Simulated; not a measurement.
# TbSb (Fm-3m): settings compared

The runs below take TbSb through band structure, single point, equation of state, with r2SCAN, PBEsol.

Program: an electronic-structure code. These are calculated values, not measurements. Logs are shortened: lines on timing, memory, paths and dates and some standing lists are left out, and cuts for length are marked.

### 1 Starting point

It takes space group Fm-3m (No. 225, cubic). The conventional cell has a = 6.170 Å, b = 6.170 Å, c = 6.170 Å, α = 90.00°, β = 90.00°, γ = 90.00°. Tb (site symmetry m-3m) has 6 Sb at 3.08 Å as nearest neighbours. Sb (site symmetry m-3m) is surrounded by 6 Tb at 3.08 Å.

### 2 Band structure, r2SCAN, collinear spin, ferromagnetic start

Contents of input.yaml:

```yaml
crystal:
  lattice:
    - [0.0, 3.085, 3.085]
    - [3.085, 0.0, 3.085]
    - [3.085, 3.085, 0.0]
  atoms:
    - { symbol: Tb, position: [0.5, 0.5, 0.5], spin: 6.0 }
    - { symbol: Sb, position: [0.0, 0.0, 0.0] }
hamiltonian:
  xc: r2scan
  pseudopotentials: { kind: paw }
magnetization:
  spin_polarized: true
kpoints:
  mp_grid: { grid: [8, 8, 8] }
  band_path:
    path:
      - [[0.0, 0.0, 0.0], [0.5, 0.0, 0.5], [0.5, 0.25, 0.75], [0.375, 0.375, 0.75], [0.0, 0.0, 0.0], [0.5, 0.5, 0.5], [0.625, 0.25, 0.625], [0.5, 0.25, 0.75], [0.5, 0.5, 0.5], [0.375, 0.375, 0.75]]
      - [[0.625, 0.25, 0.625], [0.5, 0.0, 0.5]]
    npoints: 14
scf:
  occupations: { method: fermi_dirac, width: 0.05 }
  n_extra_bands: 6
output:
  forces: true
  stress: true
  eigenvalues: true
  fatbands: false
```

Potentials or basis: built-in PAW.

Launch:

```console
$ dft run input.yaml --threads 2 --pin off --max-ram 5632MiB --backend cpu --events-out ev --progress --plain --runs-dir out
```

What it wrote:

```text
Warning: the band count 23 (scf.n_extra_bands) hosts the net moment |M| = 6.0000 μB (N_el = 34) but caps the reachable moment at 2·n_bands − N_el = 12.0000 μB, below the 24 bands that the automatic rule leaves for it — a moment growing past the seed, or the majority channel's smearing tail, pins there with fewer empty majority states than that count leaves; raise or omit scf.n_extra_bands unless the cap is intended
Warning: RAYON_NUM_THREADS=2 ignored (pool sized by the plan → 2); use --threads N
scf.n_extra_bands = 6 over 17 filled bands (N_el = 34.0): the run solves 23 bands
Engine: dft, aarch64-unknown-linux-gnu
Pseudopotentials: kind: paw
Pseudopotential: Tb, paw, valence charge 19, recommended cutoff 500 eV (meta_gga), Tb.paw
Pseudopotential: Sb, paw, valence charge 15, recommended cutoff 500 eV (meta_gga), Sb.paw
Functional definition: r2SCAN
  parameter k0 = 0.174
  parameter k1 = 0.065
  parameter a1 = 4.9479
  exchange = r2scan_x(k0 = k0, k1 = k1, a1 = a1)
  correlation = r2scan_c
Crystal: 2 atoms, lattice volume = 58.721 Å³
Basis set: ecut = 500 eV, 1459 PW (Γ), exchange–correlation on 128×128×128 points (64 copies of the dense FFT grid, shifted against one another)
Bands: 23, of which v1, the nominal top of the filled ones, is band 17 counted from 1 (16 counted from 0)
Symmetry: 48 space group operations
Space group: Fm-3m (ITA 225), of the structure as read, at distance tolerance 3.9e-5 Å
Magnetic group: BNS 225.116 (UNI 1618), of the structure as read, at distance tolerance 3.9e-5 Å
k-points: 29 of 512
Non-local potential: Tb, projectors of the file, l = 0: 3, l = 1: 2, l = 2: 2, l = 3: 3
Non-local potential: Sb, projectors of the file, l = 0: 2, l = 1: 2, l = 2: 2, l = 3: 2
PAW form: soft (Blöchl's): semilocal exchange-correlation on the pseudo side does not see the compensation charge
PAW frozen core: Tb, regenerated for the run's functional (the file was generated under x = pbe(κ = 0.804, μ = 0.2195149727645171), c = pbe(β = 0.06672455060314922))
PAW frozen core: Sb, regenerated for the run's functional (the file was generated under x = pbe(κ = 0.804, μ = 0.2195149727645171), c = pbe(β = 0.06672455060314922))
PAW one-centre angular grid: Tb, 2702 points (default); XC on 160 Gauss nodes
PAW one-centre angular grid: Sb, 590 points (default); XC on 160 Gauss nodes
Initial density: superposition of atomic densities (chi_scale 0.1, normalization cell)
Starting moments: Σ|m| = 6 μB on 1 of 2 sites
Initial wavefunctions: pseudopotential atomic-orbital guess
Functional: x = r2scan, c = r2scan; τ floored in thin density (d = 2e-4 eV/Å³)
SCF iter   1: F=—  HF=-16457.323973 eV  |F-HF|=—  |Δ(HF+E_count)|=         —  Δρ=4.31e-2 (↑1.36e-2 ↓4.31e-2)  dr2=1.19e0  dr2_τ=3.23e-3  dr2_m=3.00e-1  M=5.932 μB ∫|m|=5.968 μB  β_m=1.00  ethr=3.10e-3  ⟨swp⟩=5.8  Hψ=5683  notcnv=0
Mixer restart at iter 1: flushing history
preconditioner: auto → Kerker (q_TF=auto, 2.491 Å⁻¹)  [metal: Δε(μ)=0.027 eV  Ē_g=11.194 eV  σ=0.050 eV  W_gap=0.13  n_scr=14 (ndim 8)  ℏωp=22.7 eV  f_vac=0.000  D(μ)=16.21/eV (n_scr^D=338)]
spin=Collinear: Kerker preconditioning applied to the charge; magnetization (m = ρ↑ − ρ↓) channel mixes plain (no charge-response kernel on spin).
SCF iter   2: F=—  HF=-16457.711787 eV  |F-HF|=—  |Δ(HF+E_count)|=   3.88e-1  Δρ=2.09e-2 (↑1.27e-2 ↓2.09e-2)  dr2=7.87e-1  dr2_τ=2.20e-3  dr2_m=1.90e-2  M=5.941 μB ∫|m|=5.978 μB  β_m=1.00  ethr=3.10e-3  ⟨swp⟩=2.2  Hψ=2582  notcnv=0  defer=2  κ⁻¹=1.0e0(r=1)
SCF iter   3: F=—  HF=-16457.949356 eV  |F-HF|=—  |Δ(HF+E_count)|=   2.38e-1  Δρ=1.09e-2 (↑1.07e-2 ↓1.09e-2)  dr2=4.08e-1  dr2_τ=1.24e-3  dr2_m=9.42e-4  M=5.997 μB ∫|m|=6.024 μB  β_m=1.00  ethr=2.31e-3  ⟨swp⟩=3.0  Hψ=2243  notcnv=0  defer=3  κ⁻¹=9.9e-2(r=2)
SCF iter   4: F=—  HF=-16458.175336 eV  |F-HF|=—  |Δ(HF+E_count)|=   2.26e-1  Δρ=6.10e-3 (↑3.41e-3 ↓6.10e-3)  dr2=1.89e-2  dr2_τ=3.99e-4  dr2_m=4.37e-3  M=6.066 μB ∫|m|=6.135 μB  β_m=1.00  ethr=1.20e-3  ⟨swp⟩=3.6  Hψ=3012  notcnv=0  defer=2  κ⁻¹=1.2e-2(r=3)
SCF iter   5: F=—  HF=-16459.139101 eV  |F-HF|=—  |Δ(HF+E_count)|=         —  Δρ=1.50e-2 (↑2.91e-3 ↓1.50e-2)  dr2=4.04e-2  dr2_τ=2.70e-4  dr2_m=2.49e-2  M=5.992 μB ∫|m|=6.120 μB  β_m=1.00  ethr=5.57e-5  ⟨swp⟩=2.3  Hψ=2975  notcnv=0
Mixer restart at iter 5: flushing history
SCF iter   6: F=—  HF=-16458.797349 eV  |F-HF|=—  |Δ(HF+E_count)|=   3.42e-1  Δρ=3.29e-3 (↑1.88e-3 ↓3.29e-3)  dr2=2.04e-3  dr2_τ=1.45e-4  dr2_m=3.10e-3  M=5.990 μB ∫|m|=6.126 μB  β_m=1.00  ethr=1.47e-4  ⟨swp⟩=3.5  Hψ=3009  notcnv=0  defer=16
SCF iter   7: F=—  HF=-16458.790958 eV  |F-HF|=—  |Δ(HF+E_count)|=         —  Δρ=1.91e-3 (↑1.13e-3 ↓1.91e-3)  dr2=4.84e-3  dr2_τ=6.71e-6  dr2_m=1.14e-4  M=5.990 μB ∫|m|=6.130 μB  β_m=1.00  ethr=5.99e-6  ⟨swp⟩=2.0  Hψ=3079  notcnv=0  defer=39
Mixer restart at iter 7: flushing history
[... 15 lines left out ...]
SCF iter  20: F=—  HF=-16458.794996 eV  |F-HF|=—  |Δ(HF+E_count)|=   6.91e-8  Δρ=1.26e-5 (↑3.85e-6 ↓1.26e-5)  dr2=1.68e-7  dr2_τ=1.96e-10  dr2_m=1.65e-8  M=5.992 μB ∫|m|=6.119 μB  β_m=1.00  ethr=4.80e-10  ⟨swp⟩=2.0  Hψ=2146  notcnv=0  defer=2  κ⁻¹=3.0e-3(r=4)
SCF iter  21: F=—  HF=-16458.794996 eV  |F-HF|=—  |Δ(HF+E_count)|=   4.79e-8  Δρ=7.04e-6 (↑3.27e-6 ↓7.04e-6)  dr2=3.78e-8  dr2_τ=7.50e-11  dr2_m=1.10e-8  M=5.992 μB ∫|m|=6.119 μB  β_m=1.00  ethr=4.80e-10  ⟨swp⟩=2.0  Hψ=2130  notcnv=0  defer=2  κ⁻¹=1.1e-3(r=5)
SCF iter  22: F=-16458.794996 eV  HF=-16458.794996 eV  |F-HF|=2.85e-8  |Δ(HF+E_count)|=   1.65e-8  Δρ=9.04e-6 (↑2.02e-6 ↓9.04e-6)  dr2=4.02e-8  dr2_τ=8.32e-11  dr2_m=8.29e-9  M=5.992 μB ∫|m|=6.119 μB  ethr=1.11e-10  ⟨swp⟩=4.1  Hψ=5264  notcnv=0
SCF 1 converged in 22 iterations: F = -16458.794996 eV  dr2 = 4.02e-8
Symmetry: 8 space group operations
k-points: 78 of 512
Initial density: read from a saved state, or passed on in memory by an earlier SCF of this step, an earlier step, the calling program or the single point that the run made first
Starting moments: Σ|m| = 6 μB on 1 of 2 sites; this step starts from the density that it was given
iter 1 solved again at ethr=1.83e-11 eV; its pass at ethr=2.94e-6 eV (dr2=6.23e-9 eV) is discarded
SCF iter   1: F=—  HF=-16458.794996 eV  |F-HF|=—  |Δ(HF+E_count)|=         —  Δρ=9.04e-6 (↑2.01e-6 ↓9.04e-6)  dr2=4.01e-8  dr2_τ=8.27e-11  dr2_m=8.30e-9  M=5.992 μB ∫|m|=6.119 μB  ethr=1.83e-11  ⟨swp⟩=1.1  Hψ=41942  notcnv=0
eigensolver tolerance schedule calibrated: the retry pair's looser diagonalisation under-reported the residual by θ = 0.84 (0.16/decade); ethr = c·dr2/N_el runs at the constant in force after the calibration composes with the one it found (an armed cap, an earlier calibration), c = 3.8e-2
preconditioner: auto → Kerker (q_TF=auto, 2.491 Å⁻¹)  [metal: Δε(μ)=0.056 eV  Ē_g=6.357 eV  σ=0.050 eV  W_gap=0.27  n_scr=14 (ndim 8)  ℏωp=19.4 eV  f_vac=0.000  D(μ)=0.16/eV (n_scr^D=0)]
spin=Collinear: Kerker preconditioning applied to the charge; magnetization (m = ρ↑ − ρ↓) channel mixes plain (no charge-response kernel on spin).
SCF iter   2: F=—  HF=-16458.794995 eV  |F-HF|=—  |Δ(HF+E_count)|=   1.55e-6  Δρ=8.84e-6 (↑6.20e-6 ↓8.84e-6)  dr2=5.42e-8  dr2_τ=4.72e-10  dr2_m=1.15e-8  M=5.992 μB ∫|m|=6.119 μB  ethr=1.12e-10  ⟨swp⟩=3.4  Hψ=20932  notcnv=0
SCF iter   3: F=-16458.794996 eV  HF=-16458.794996 eV  |F-HF|=4.18e-10  |Δ(HF+E_count)|=   1.51e-6  Δρ=8.50e-7 (↑8.50e-7 ↓5.42e-7)  dr2=3.30e-10  dr2_τ=3.82e-11  dr2_m=1.79e-10  M=5.992 μB ∫|m|=6.119 μB  ethr=1.12e-10  ⟨swp⟩=1.1  Hψ=9226  notcnv=0
an SCF along what the orbitals of the run's state read of its open shells (or to have them read: on a GPU, or by another smearing), with 40 of the crystal's symmetry operations given up (78 k-points in place of 29), reached no lower state that the run goes on to. This is no proof of a minimum
this state was not tested for a lower state beside it, because the mixer in use, unlike msr1, does not test its closes by its own steps (another_mixer; see scf.mixing.algorithm and scf.lower_state_search)
NSCF: frozen V_eff on 142 k-points
SCF converged after 22 iterations
Magnetization: 5.9918 μB (19.9959 up, 14.0041 down)
Absolute magnetization: 6.1200 μB (∫|ρ↑−ρ↓|, with the PAW one-centre terms)
Spin contamination: 0.0298 ħ² per cell (⟨S²⟩ above its minimum at these occupations)
Per-site moments (μB) at R_I (Å): [(5.985262644576157, 1.2725625), (-0.05603557227901165, 1.2725625)]
Free energy (F): -16458.794996 eV
Harris-Foulkes:  -16458.794996 eV  (|F-HF|=2.85e-8)
Internal energy: -16458.793698 eV  (E = F + TS)
E sigma→0 (E₀):  -16458.794347 eV
Entropy (-TS):   -0.001298 eV (-0.649 meV/atom)
Fermi energy:    11.561492 eV
--- Per-component energies (eV) ---
  E_band       = -194.525373
  E_kinetic    = 561.979847
  E_local      = -4395.111412  (includes V_loc(G=0)·N_el)
  E_nonlocal   = 1021.914030
  E_hartree    = 1858.636213
  E_xc         = -309.654170
  E_vxc        = -331.146526  (∫ρ·V_xc dr)
  E_paw        = -11337.494822  (= ΣΔE_a)
  E_vpaw       = -788.928554  (= ΣTr[D̂ρ^β])
  E_aug_tail   = -0.000002  (compensation charges beyond the density's cutoff)
  E_vtau       = 19.483035  (kinetic-family band-sum trace: ∫τ·v_τ [+ j·A + Jᵃ·Aᵃ] dr)
  E_ewald      = -3859.988244
  E_core_change = 0.924863  (= ΣΔE_core)
  E_smearing   = -0.001298  (= −TS)
  E_closure    = 0.000000  (closes the sum)
  Σ components = -16458.794996   (vs F -16458.794996, Δ=0.00e0)
--- Forces (eV/Å), atoms counted from 1 ---
  atom   1  Tb     0.00000000     0.00000000    -0.00000000
  atom   2  Sb    -0.00000000     0.00000000    -0.00000000
  max |Σ_I F_I| component: 6.76e-29 eV/Å
--- Stress (GPa, compression-positive) ---
        2.151665       0.000000      -0.000000
       -0.000000       2.151665       0.000000
       -0.000000       0.000000       2.151665
  P = ⅓ Tr σ = 2.1517 GPa (21.517 kbar)
--- Band table (eV; the first three rows and the last of 58) ---
  k-point 0 ↑: bands = ["-36.7748", "-17.0871", "-17.0871", "-17.0475", "-17.0475", "-17.0475", "-12.6279", "-12.6279", "-12.6279", "1.2171", "5.9904", "5.9904", "5.9904", "6.0609", "6.0609", "6.0609", "7.2802", "12.4307", "12.4307", "12.4307", "12.7922", "12.7922", "12.7922"]
  k-point 1 ↑: bands = ["-36.7742", "-17.0889", "-17.0889", "-17.0474", "-17.0470", "-17.0470", "-12.6454", "-12.6256", "-12.6256", "1.3987", "5.9902", "5.9969", "5.9969", "6.0571", "6.0571", "6.0611", "7.2832", "10.9677", "11.3605", "11.3605", "13.0492", "13.0492", "13.3797"]
  k-point 2 ↑: bands = ["-36.7727", "-17.0933", "-17.0933", "-17.0473", "-17.0457", "-17.0457", "-12.6874", "-12.6199", "-12.6199", "1.8947", "5.9952", "6.0138", "6.0138", "6.0487", "6.0487", "6.0616", "7.2905", "9.1863", "10.3437", "10.3437", "13.6114", "13.6114", "13.7177"]
  k-point 28 ↓: bands = ["-33.5824", "-17.1019", "-17.0950", "-17.0576", "-17.0576", "-17.0529", "-10.4984", "-10.4984", "-10.4514", "2.6971", "9.2518", "9.2894", "9.2894", "10.7865", "12.0533", "12.0533", "12.1072", "13.0315", "13.0315", "13.1980", "14.8684", "14.8684", "15.3838"]
```

It took 79 s on 2 threads of Arm Neoverse V1, shared host; peak memory 0.95 GiB.

What came out:

| Item | Value |
| --- | --- |
| Free energy | -16458.7950 eV |
| Pressure | 2.2 GPa |
| Band gap on the k mesh | none (metal or under the smearing width) |
| Net moment | 5.99 μB per cell |
| Absolute moment | 6.12 μB per cell |
| Site moments | Tb +5.99; Sb -0.06 μB |

Levels at the corners of the path, in eV from the Fermi level:
Spin up:
```
point  band 18  band 19  band 20  band 21  band 22  band 23
    Γ     0.87     0.87     0.87     1.23     1.23     1.23
    X    -2.94    -0.67    -0.67    -0.40     2.57     3.19
    W    -2.46    -2.46    -2.45     2.66     2.66     2.94
    K    -2.80    -2.73    -1.48     1.23     3.59     3.81
    Γ     0.87     0.87     0.87     1.23     1.23     1.23
    L    -4.26    -2.08    -2.08     3.28     3.28     3.59
    U    -2.80    -2.73    -1.48     1.23     3.59     3.81
    W    -2.46    -2.46    -2.45     2.66     2.66     2.94
    L    -4.26    -2.08    -2.08     3.28     3.28     3.59
    K    -2.80    -2.73    -1.48     1.23     3.59     3.81
    U    -2.80    -2.73    -1.48     1.23     3.59     3.81
    X    -2.94    -0.67    -0.67    -0.40     2.57     3.19
```
Spin down:
```tsv
point	band 10	band 11	band 12	band 13	band 14	band 15	band 16	band 17	band 18	band 19
Γ	-10.29	-0.85	-0.31	-0.31	-0.31	1.61	1.61	1.61	1.73	1.73
X	-9.14	-2.71	-0.89	-0.89	-0.77	-0.03	0.51	0.71	0.71	1.51
W	-8.86	-2.31	-2.27	-2.27	-0.77	0.49	0.49	0.55	1.47	1.47
K	-8.90	-2.64	-2.52	-1.38	-0.78	0.48	0.50	0.57	1.26	1.50
Γ	-10.29	-0.85	-0.31	-0.31	-0.31	1.61	1.61	1.61	1.73	1.73
L	-8.64	-4.27	-1.83	-1.83	-0.80	0.50	0.53	0.53	1.49	1.49
U	-8.90	-2.64	-2.52	-1.38	-0.78	0.48	0.50	0.57	1.26	1.50
W	-8.86	-2.31	-2.27	-2.27	-0.77	0.49	0.49	0.55	1.47	1.47
L	-8.64	-4.27	-1.83	-1.83	-0.80	0.50	0.53	0.53	1.49	1.49
K	-8.90	-2.64	-2.52	-1.38	-0.78	0.48	0.50	0.57	1.26	1.50
U	-8.90	-2.64	-2.52	-1.38	-0.78	0.48	0.50	0.57	1.26	1.50
X	-9.14	-2.71	-0.89	-0.89	-0.77	-0.03	0.51	0.71	0.71	1.51
```

Caveat: the magnetic or orbital state may not be the lowest; spin-orbit coupling is left out, which moves the levels of the heavy elements; without U or exact exchange the f levels are misplaced, which can close gaps and shift moments and volumes; the PAW data sets come from PBE, with cores solved anew for the run's functional, which leaves a small shift of forces and pressure. The state reached can hang on the start; a lower one may exist.

### 3 Single point, r2SCAN, collinear spin, ferromagnetic start, 27.60 Å³/atom (volume scaled by 0.94)

Contents of input.yaml:

```yaml
crystal:
  lattice:
    - [0.0, 3.0220231454, 3.0220231454]
    - [3.0220231454, 0.0, 3.0220231454]
    - [3.0220231454, 3.0220231454, 0.0]
  atoms:
    - { symbol: Tb, position: [0.5, 0.5, 0.5], spin: 6.0 }
    - { symbol: Sb, position: [0.0, 0.0, 0.0] }
hamiltonian:
  xc: r2scan
  pseudopotentials: { kind: paw }
magnetization:
  spin_polarized: true
kpoints:
  mp_grid: { grid: [8, 8, 8] }
scf:
  occupations: { method: fermi_dirac, width: 0.05 }
output:
  forces: true
  stress: true
  eigenvalues: true
  write_density: true
  write_potential: true
  elf: true
  volumetric_format: npy
```

Potentials or basis: built-in PAW.

Launch:

```console
$ dft run input.yaml --threads 2 --pin off --max-ram 5632MiB --backend cpu --events-out ev --progress --plain --runs-dir out
```

What it wrote:

```text
Warning: RAYON_NUM_THREADS=2 ignored (pool sized by the plan → 2); use --threads N
[... 10 set-up lines as earlier in the session ...]
Crystal: 2 atoms, lattice volume = 55.198 Å³
Basis set: ecut = 500 eV, 1411 PW (Γ), exchange–correlation on 128×128×128 points (64 copies of the dense FFT grid, shifted against one another)
Bands: 24, of which v1, the nominal top of the filled ones, is band 17 counted from 1 (16 counted from 0)
[... 1 set-up line as earlier in the session ...]
Space group: Fm-3m (ITA 225), of the structure as read, at distance tolerance 3.8e-5 Å
Magnetic group: BNS 225.116 (UNI 1618), of the structure as read, at distance tolerance 3.8e-5 Å
k-points: 29 of 512
[... 4 set-up lines as earlier in the session ...]
[... 59 lines left out ...]
--- Per-component energies (eV) ---
  E_band       = -162.301862
  E_kinetic    = 565.380264
  E_local      = -4267.967604  (includes V_loc(G=0)·N_el)
  E_nonlocal   = 1020.746490
  E_hartree    = 1810.549476
  E_xc         = -311.025131
  E_vxc        = -333.102646  (∫ρ·V_xc dr)
  E_paw        = -11336.876965  (= ΣΔE_a)
  E_vpaw       = -788.035449  (= ΣTr[D̂ρ^β])
  E_aug_tail   = -0.000003  (compensation charges beyond the density's cutoff)
  E_vtau       = 19.563716  (kinetic-family band-sum trace: ∫τ·v_τ [+ j·A + Jᵃ·Aᵃ] dr)
  E_ewald      = -3940.427707
  E_core_change = 0.924863  (= ΣΔE_core)
  E_smearing   = -0.001257  (= −TS)
  E_closure    = 0.000000  (closes the sum)
  Σ components = -16458.697573   (vs F -16458.697573, Δ=0.00e0)
--- Forces (eV/Å), atoms counted from 1 ---
  atom   1  Tb     0.00000000    -0.00000000     0.00000000
  atom   2  Sb    -0.00000000     0.00000000     0.00000000
  max |Σ_I F_I| component: 5.44e-29 eV/Å
--- Stress (GPa, compression-positive) ---
        6.940392      -0.000000      -0.000000
       -0.000000       6.940392       0.000000
        0.000000       0.000000       6.940392
  P = ⅓ Tr σ = 6.9404 GPa (69.404 kbar)
--- Band table (eV; the first three rows and the last of 58) ---
  k-point 0 ↑: bands = ["-35.6855", "-16.2271", "-16.2271", "-16.1808", "-16.1808", "-16.1808", "-11.5568", "-11.5568", "-11.5568", "1.8760", "7.0408", "7.0408", "7.0408", "7.1305", "7.1305", "7.1305", "8.3389", "13.5020", "13.5020", "13.5020", "13.6743", "13.6743", "13.6743", "14.1896"]
  k-point 1 ↑: bands = ["-35.6847", "-16.2295", "-16.2295", "-16.1808", "-16.1802", "-16.1802", "-11.5802", "-11.5534", "-11.5534", "2.0782", "7.0394", "7.0486", "7.0486", "7.1259", "7.1259", "7.1308", "8.3424", "11.9102", "12.2929", "12.2929", "13.9589", "13.9589", "14.3773", "15.6264"]
  k-point 2 ↑: bands = ["-35.6826", "-16.2355", "-16.2355", "-16.1807", "-16.1785", "-16.1785", "-11.6359", "-11.5453", "-11.5453", "2.6318", "7.0410", "7.0695", "7.0695", "7.1155", "7.1155", "7.1315", "8.3511", "10.0517", "11.1994", "11.1994", "14.5619", "14.5619", "14.7337", "17.5620"]
  k-point 28 ↓: bands = ["-32.4946", "-16.2445", "-16.2343", "-16.1916", "-16.1916", "-16.1853", "-9.4617", "-9.4617", "-9.4001", "3.5043", "10.0661", "10.1350", "10.1350", "11.8643", "13.1048", "13.1048", "13.1759", "14.0674", "14.0674", "14.2685", "15.9144", "15.9144", "16.5481", "17.6937"]
```

v_z.tsv:

```text
# z_ang	v_es[eV]	v_tot_up[eV]	v_tot_dn[eV]
# format = dft-planar-average/11
# xc	r2scan
# density_cutoff_ev	2000
# datasets	Tb=:simpson_from_first_knot:soft:shift=0	Sb=:simpson_from_first_knot:soft:shift=0
# lattice	0.000000000	3.022023145	3.022023145
# lattice	3.022023145	0.000000000	3.022023145
# lattice	3.022023145	3.022023145	0.000000000
# sites	2
# site	65	3.022023145	3.022023145	3.022023145
# site	51	0.000000000	0.000000000	0.000000000
0.000000	7.968865e0	-3.463318e0	-3.463284e0
0.133556	7.986248e0	-3.409597e0	-3.415146e0
0.267112	8.040525e0	-3.218258e0	-3.226344e0
0.400667	8.135704e0	-2.908348e0	-2.909307e0
0.534223	8.273865e0	-2.503992e0	-2.486987e0
0.667779	8.447727e0	-2.044879e0	-1.989138e0
[... 24 lines left out ...]
4.006674	8.040525e0	-3.218258e0	-3.226344e0
4.140230	7.986248e0	-3.409597e0	-3.415146e0
```

Run time: 50 s. Hardware: 2 threads of Arm Neoverse V1, shared host; peak memory 0.89 GiB.

Results:

```
Free energy            : -16458.6976 eV
Pressure               : 6.9 GPa
Band gap on the k mesh : none (metal or under the smearing width)
Net moment             : 5.98 μB per cell
Absolute moment        : 6.12 μB per cell
Site moments           : Tb +5.98; Sb -0.06 μB
```

Caveat: the magnetic or orbital state may not be the lowest; spin-orbit coupling is left out, which moves the levels of the heavy elements; without U or exact exchange the f levels are misplaced, which can close gaps and shift moments and volumes; the PAW data sets come from PBE, with cores solved anew for the run's functional, which leaves a small shift of forces and pressure.

[end of part 1 of 2]
